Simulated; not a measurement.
Debugging a calculation of ScAl

Someone meant to compute ScAl with r2SCAN, plane waves and PAW and wrote this input.

```yaml
crystal:
  lattice:
    - [1.7835111569, 0.0, 0.0]
    - [0.0, 1.7835111569, 0.0]
    - [0.0, 0.0, 1.7835111569]
  atoms:
    - { symbol: Sc, position: [0.5, 0.5, 0.5] }
    - { symbol: Al, position: [0.0, 0.0, 0.0] }
basis:
  ecutwfc: 500
kpoints:
  mp_grid: { grid: [12, 12, 12] }
hamiltonian:
  xc: r2scan
scf:
  occupations: { method: gaussian, width: 0.1 }
  max_iter: 89
output:
  forces: true
  stress: true
  eigenvalues: true
```

Command:

```bash
dft run input.yaml --threads 1 --pin off --max-ram 2560MiB --backend cpu --events-out ev --progress --plain --runs-dir out
```

The program printed (HF is the Harris–Foulkes energy, dr2 the density residual in eV):

```text
Crystal: 2 atoms, lattice volume = 5.673 Å³
Basis set: ecut = 500 eV, 147 PW (Γ), exchange–correlation on 60×60×60 points (64 copies of the dense FFT grid, shifted against one another)
Bands: 11, of which v1, the nominal top of the filled ones, is band 7 counted from 1 (6 counted from 0)
Symmetry: 48 space group operations
Space group: Pm-3m (ITA 221), of the structure as read, at distance tolerance 1.8e-5 Å
k-points: 84 of 1728
PAW frozen core: Sc, regenerated for the run's functional (the file was generated under x = pbe(κ = 0.804, μ = 0.2195), c = pbe(β = 0.0667))
PAW frozen core: Al, regenerated for the run's functional (the file was generated under x = pbe(κ = 0.804, μ = 0.2195), c = pbe(β = 0.0667))
Initial density: superposition of atomic densities, corrected by the library's trained network
SCF iter   1: HF=-2587.553632 eV  Δρ=4.71e-1  dr2=1.77e0  dr2_τ=4.32e0
SCF iter   2: HF=-2598.175250 eV  Δρ=5.85e-2  dr2=8.64e-2  dr2_τ=1.38e-2
SCF iter   3: HF=-2598.166492 eV  Δρ=1.33e-2  dr2=1.80e-3  dr2_τ=1.23e-3
SCF iter   4: HF=-2598.166299 eV  Δρ=4.74e-3  dr2=6.92e-4  dr2_τ=7.45e-5
SCF iter   5: HF=-2598.166083 eV  Δρ=7.63e-4  dr2=9.89e-6  dr2_τ=1.23e-6
SCF iter   6: HF=-2598.166094 eV  Δρ=1.45e-4  dr2=4.98e-7  dr2_τ=3.09e-8
SCF iter   7: F=-2598.166094 eV  HF=-2598.166094 eV  Δρ=1.45e-5  dr2=3.84e-9  dr2_τ=5.47e-10
SCF 1 converged in 7 iterations: F = -2598.166094 eV  dr2 = 3.84e-9
SCF converged after 7 iterations
Free energy (F): -2598.166094 eV
E sigma→0 (E₀):  -2598.165386 eV
Entropy (-TS):   -0.001417 eV (-0.709 meV/atom)
Fermi energy:    61.480925 eV
--- Forces (eV/Å), atoms counted from 1 ---
  atom   1  Sc     0.00000000    -0.00000000     0.00000000
  atom   2  Al    -0.00000000     0.00000000     0.00000000
--- Stress (GPa, compression-positive) ---
     3788.535917       0.000000       0.000000
       -0.000000    3788.535917       0.000000
       -0.000000       0.000000    3788.535917
  P = ⅓ Tr σ = 3788.5359 GPa (37885.359 kbar)
```

Problem. The run converged, but its numbers aren't those of the intended crystal and state. Why?

Solution. The fault is lattice vectors converted from bohr twice. Every length is 0.529 of its true value, so the cell is crushed to 15 % of its volume. The cure is the vectors in angstrom.

Mended input, as a difference (which also takes the iteration limit of the reference run):

```diff
 crystal:
   lattice:
-    - [1.7835111569, 0.0, 0.0]
-    - [0.0, 1.7835111569, 0.0]
-    - [0.0, 0.0, 1.7835111569]
+    - [3.37034897, 0.0, 0.0]
+    - [0.0, 3.37034897, 0.0]
+    - [0.0, 0.0, 3.37034897]
 scf:
-  max_iter: 89
```

Result of the mended run: a pressure of -0.05 GPa, no gap. The faulty run's energy lay 41.90 eV per atom higher.

Time of the mended run: 14 s on 1 thread of Intel(R) Xeon(R) Processor @ 2.50GHz (Skylake/Cascade Lake), on a shared host, peak memory 0.43 GiB.